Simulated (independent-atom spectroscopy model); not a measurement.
Peak areas are calculated for a homogeneous solid (computed cross sections, dipole angular factors, TPP-2M paths, tabulated binding energies of the elements, no chemical shifts). The TPP-2M gap parameter is set to 0, which shortens the paths if the solid is an insulator. At this photon energy non-dipole terms are ignored and TPP-2M is extrapolated. Listed are full shells bound by more than 14 eV, with kinetic energy above 150 eV and area above 1 % of the strongest (a doublet is listed only if both partners pass the cuts on binding and kinetic energy, and then whole if its stronger partner passes 1 %); Auger lines and the 2s levels of N, O and F are left out, and shallow levels are bands in real solids. Conditions: photon energy 9251.7 eV, 60° between source and analyser; density 7.073 g/cm³.

Problem. Every element of the compound shows at least one peak. Which elements are present, and in what ratio?

| binding energy (eV) | relative intensity |
| --- | --- |
| 63.9 | 5.5 |
| 83.6 | 7.0 |
| 109.8 | 3.7 |
| 137.1 | 4.3 |
| 405.2 | 3.9 |
| 411.9 | 2.8 |
| 484.9 | 5.2 |
| 493.2 | 3.8 |
| 532.0 | 7.0 |
| 618.4 | 19.6 |
| 652.6 | 11.2 |
| 714.6 | 23.4 |
| 756.5 | 13.4 |
| 772.0 | 17.6 |
| 884.7 | 19.7 |
| 3538.0 | 88.6 |
| 3727.0 | 50.0 |
| 3929.0 | 100.0 |
| 4018.0 | 60.3 |
| 4156.0 | 56.3 |
| 4465.0 | 61.4 |

In this model the signal per atom, relative to the largest, is 0.886 for the peak at 3538.0, 1.00 for the peak at 3929.0, 0.0233 for the peak at 532.0.

Solution. CdSnO₃. Assignments: 63.9 Cd 4p, 83.6 Sn 4p, 109.8 Cd 4s, 137.1 Sn 4s, 405.2 Cd 3d5/2, 411.9 Cd 3d3/2, 484.9 Sn 3d5/2, 493.2 Sn 3d3/2, 532.0 O 1s, 618.4 Cd 3p3/2, 652.6 Cd 3p1/2, 714.6 Sn 3p3/2, 756.5 Sn 3p1/2, 772.0 Cd 3s, 884.7 Sn 3s, 3538.0 Cd 2p3/2, 3727.0 Cd 2p1/2, 3929.0 Sn 2p3/2, 4018.0 Cd 2s, 4156.0 Sn 2p1/2, 4465.0 Sn 2s. Intensity over signal per atom gives Cd 88.6/0.886 ≈ 100, Sn 100.0/1.00 ≈ 100, O 7.0/0.0233 ≈ 300, in the ratio 1 : 1 : 3.
